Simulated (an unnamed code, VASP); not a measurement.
This is a calculation of EuO for VASP 6.6.1.

Contents of INCAR:

```
ALGO = Normal
EDIFF = 1E-7
ENCUT = 520
GGA = PS
ISIF = 2
ISMEAR = -1
ISPIN = 2
LASPH = True
LCHARG = False
LMAXMIX = 6
LORBIT = 11
LREAL = False
LWAVE = False
MAGMOM = 7 0
NBANDS = 22
NELM = 150
PREC = Accurate
SIGMA = 0.05
```

The input KPOINTS:

```
k-points
0
Gamma
  9 9 9
```

Contents of POSCAR:

```
EuO
1.0
    0.0000000000      2.5889832779      2.5889832779
    2.5889832779      0.0000000000      2.5889832779
    2.5889832779      2.5889832779      0.0000000000
Eu O
1 1
Direct
    0.0000000000      0.0000000000      0.0000000000
    0.5000000000      0.5000000000      0.5000000000
```

Potentials or basis: VASP PAW PBE potentials, release 64 (Eu, O).

Command:

```sh
$ cat potpaw_PBE.64/Eu/POTCAR potpaw_PBE.64/O/POTCAR > POTCAR
$ mpirun -np 1 vasp_std > vasp.out
```

Set up the same calculation for the unnamed code. Potentials there: unnamed-code PAW.

As run (the cutoff follows the program's own potentials):

The input input.yaml:

```yaml
crystal:
  lattice:
    - [0.0, 2.5889832779, 2.5889832779]
    - [2.5889832779, 0.0, 2.5889832779]
    - [2.5889832779, 2.5889832779, 0.0]
  atoms:
    - { symbol: Eu, position: [0.0, 0.0, 0.0], spin: 7.0 }
    - { symbol: O, position: [0.5, 0.5, 0.5] }
hamiltonian:
  xc: pbesol
  pseudopotentials: { kind: paw }
magnetization:
  spin_polarized: true
kpoints:
  mp_grid: { grid: [9, 9, 9] }
scf:
  occupations: { method: fermi_dirac, width: 0.05 }
output:
  forces: true
  stress: true
  eigenvalues: true
```

Potentials or basis: unnamed-code PAW.

Run with:

```console
$ dft run input.yaml --threads 1 --pin off --max-ram 3584MiB --backend cpu --events-out ev --progress --plain --runs-dir out
```

Both were run:

|  | VASP | unnamed code | unnamed code less VASP |
| --- | --- | --- | --- |
| gap on the k mesh at the Fermi level (eV) | none | none | - |
| pressure (GPa) | -10.7 | -10.4 | +0.34 |
| net moment per atom (μB) | 3.49 | 3.49 | +0.003 |
| size of the moment on the site where the two differ most (μB) | 6.59 | 6.62 | +0.027 |

Site moments also hang on the region over which each program counts them. A gap of «none» marks a metal or a gap that the smearing closes.

Caveats: spin-orbit coupling is left out, which moves the levels of the heavy elements; a cell with one magnetic atom can't hold antiferromagnetic order, which such compounds often take; without U or exact exchange the f levels are misplaced, which can close gaps and shift moments and volumes; the PAW data sets were made with another functional, which shifts forces and pressure a little (VASP); the pressure holds a Pulay correction of +0.5 GPa for the finite cutoff (unnamed code); the PAW data sets come from PBE, with cores solved anew for the run's functional, which leaves a small shift of forces and pressure (unnamed code). The state reached can hang on the start; a lower one may exist.

Time and hardware:

- unnamed code: 6.4 s of wall time on 1 thread of an Intel Xeon at 2.3 GHz, started by `dft run input.yaml --threads 1 --pin off --max-ram 3584MiB --backend cpu --events-out ev --progress --plain --runs-dir out`.

Each time is that of a single run on a shared host, so it is rough. A run may also have computed things that aren't shown. The unnamed code was a development build.
